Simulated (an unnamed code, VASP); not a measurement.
**Two plane-wave programs on Ba**

```
CELL_PARAMETERS angstrom
1.95500 -3.65000 0.00000
1.95500 3.65000 0.00000
0.00000 0.00000 5.70000
ATOMIC_POSITIONS crystal
Ba 0.00000 0.00000 0.00000
```

This isn't the form of Ba at room conditions, which is bcc.

Alike in both runs: task relaxation of cell and atoms; functional PBE; dispersion D3(BJ); k mesh 12 × 12 × 8; occupations gaussian, width 0.1 eV; no spin polarisation.

|  | VASP | unnamed code |
| --- | --- | --- |
| version | VASP 6.6.1 | unnamed code |
| potentials or method | VASP PAW PBE potentials, release 64 (Ba_sv) | scalar-relativistic, plane waves, PAW |
| plane-wave cutoff (eV) | 600 | 420 |
| valence electrons in the cell | 10 | 10 |

VASP gave:

- gap on the k mesh at the Fermi level, each at its own relaxed structure (eV): none
- relaxed volume (Å³/atom): 58.88
- relaxed cell length with the largest relative difference (Å): 3.871
- energy change over the relaxation (meV/atom): -466

**Question.** What did the unnamed code give for the same quantities?

**Answer.** gap on the k mesh at the Fermi level, each at its own relaxed structure (eV): none; relaxed volume (Å³/atom): 58.03; relaxed cell length with the largest relative difference (Å): 3.847; energy change over the relaxation (meV/atom): -469.

A gap of «none» marks a metal or a gap that the smearing closes.

Caveats: the volume moved by over 15 %; the volume moved by -28 % from the deposited cell, more than functionals usually miss; pairwise dispersion overbinds metals, which lowers pressure and volume. Spin-orbit coupling is left out, which matters for the levels of Ba.

Time and hardware:

- unnamed code: 72 s of wall time on 1 thread of an Intel Xeon 6975P-C (Granite Rapids), started by `dft run input.yaml --threads 1 --pin off --max-ram 3072MiB --backend cpu --events-out ev --progress --plain --runs-dir out`.

Each run was timed once on a host shared with other jobs, which can slow it. The unnamed code's time covers its whole relaxation, of 12 steps. The unnamed code was a development build.
